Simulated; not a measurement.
Set up this calculation, as the native input.

```
Task                                : band structure
Functional                          : PBE
Dispersion                          : D3(BJ)
Potentials or basis                 : built-in PAW
Cutoff                              : 420 eV (not typed: the program's choice for these potentials)
k mesh                              : 9 × 9 × 8
Occupations                         : methfessel-paxton, width 0.1 eV
Spin                                : spin-orbit coupling, no magnetisation
Hubbard terms                       : Ti d U = 6.2 eV
Path                                : [["G", "M", "K", "G", "A", "L", "H", "A"], ["L", "M"], ["K", "H"]]
Points for each segment of the path : 14
Double counting                     : amf
Hubbard projectors                  : ortho-atomic (the default)
```

The system is TiS.

```
Ti S
1.0
     3.26717    0.00000    0.00000
    -1.63359    2.82945    0.00000
     0.00000    0.00000    3.21706
Ti S
1 1
Direct
  0.66667 0.33333 0.00000
  0.00000 0.00000 0.50000
```

The cell comes from a database or a generator and needn't be the stable form of this composition.

One way to write it, as run:

input.yaml

```yaml
crystal:
  lattice:
    - [3.2671707815, 0.0, 0.0]
    - [-1.6335853908, 2.8294528953, 0.0]
    - [0.0, 0.0, 3.21706211]
  atoms:
    - { symbol: Ti, position: [0.6666666667, 0.3333333333, 0.0] }
    - { symbol: S, position: [0.0, 0.0, 0.5] }
hamiltonian:
  xc: pbe
  pseudopotentials: { kind: paw_fr }
  dispersion: d3bj
  hubbard: { sites: [{ species: Ti, l: d, u_eff: 6.2 }], double_counting: amf }
kpoints:
  mp_grid: { grid: [9, 9, 8] }
  band_path:
    path:
      - [[0.0, 0.0, 0.0], [0.5, 0.0, 0.0], [0.3333333333, 0.3333333333, 0.0], [0.0, 0.0, 0.0], [0.0, 0.0, 0.5], [0.5, 0.0, 0.5], [0.3333333333, 0.3333333333, 0.5], [0.0, 0.0, 0.5]]
      - [[0.5, 0.0, 0.5], [0.5, 0.0, 0.0]]
      - [[0.3333333333, 0.3333333333, 0.0], [0.3333333333, 0.3333333333, 0.5]]
    npoints: 14
scf:
  occupations: { method: methfessel_paxton, width: 0.1 }
  n_extra_bands: 6
output:
  forces: true
  stress: true
  eigenvalues: true
  fatbands: false
  write_density: true
  write_potential: true
  elf: true
  volumetric_format: npy
magnetization:
  noncollinear: true
  spin_orbit: true
```

Potentials or basis: built-in PAW.

The run is started by

```console
$ dft run input.yaml --threads 1 --pin off --max-ram 2560MiB --backend cpu --events-out ev --progress --plain --runs-dir out
```

Results of the run:

| Quantity | Value |
| --- | --- |
| Pressure | 2.6 GPa |
| Band gap on the k mesh | none (metal or under the smearing width) |

Caveat: U without spin polarisation on a metal has little footing; pairwise dispersion overbinds metals, which lowers pressure and volume.

Run time: 31 s on 1 thread of Arm Neoverse V2, with other jobs on the host, peak memory 0.51 GiB.
